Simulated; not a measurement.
Crystal: MnO2.

```
Mn O
1.0
     2.85496    0.00000    0.00000
    -1.42748    2.47246    0.00000
     0.00000    0.00000   10.22174
Mn O
2 4
Cartesian
  0.0000 0.0000 5.1109
  0.0000 0.0000 0.0000
  1.4275 0.8242 4.1588
  1.4275 0.8242 0.9521
  0.0000 1.6483 6.0630
  0.0000 1.6483 9.2697
```

Measurements of this composition are mostly on another form, of space group No. 136.

Base run:

```yaml
Program: an electronic-structure code
Functional: PBEsol
Potentials_or_basis: all-electron LAPW, scalar-relativistic
Cutoff: 417 eV (chosen from the basis error)
Basis_error_allowed: 0.002 eV/atom
k_mesh: 11 × 11 × 3
Occupations: fermi-dirac, width 0.05 eV
Spin: collinear spin, ferromagnetic start
Starting_moments: "[4.0, 4.0, 0.0, 0.0, 0.0, 0.0] μB"
```

Its results: band gap on the k mesh 0.81 eV, indirect (least direct gap 0.86 eV); pressure -2.3 GPa; net moment 6.00 μB per cell; site moments Mn +2.72; O +0.05 μB; largest force 0.188 eV/Å.

Question: The run is repeated on the same cell with these changes: functional from PBEsol to r2SCAN. What comes out?

Answer: Band gap on the k mesh 2.05 eV, indirect (least direct gap 2.13 eV); pressure -1.2 GPa; net moment 6.00 μB per cell; site moments Mn +2.81; O +0.02 μB; largest force 0.125 eV/Å.

r2SCAN gives the wider gap, since meta-GGAs in the generalised Kohn-Sham scheme recover part of the derivative discontinuity.

Caveats: only a ferromagnetic start was run, and an antiferromagnetic order may lie lower in energy.

Wall time of the runs with 6 atoms in the input: PBEsol band structure, 1.8 min; r2SCAN band structure, 2.3 min. They ran on 4 threads of Intel Xeon at 2.5 GHz (Skylake/Cascade Lake). Launch command: `dft run input.yaml --threads 4 --pin off --max-ram 14336MiB --backend cpu --events-out ev --progress --plain --runs-dir out`. Each time covers all that its run computed. The hosts were shared, so the times are rough. The program was a development build.
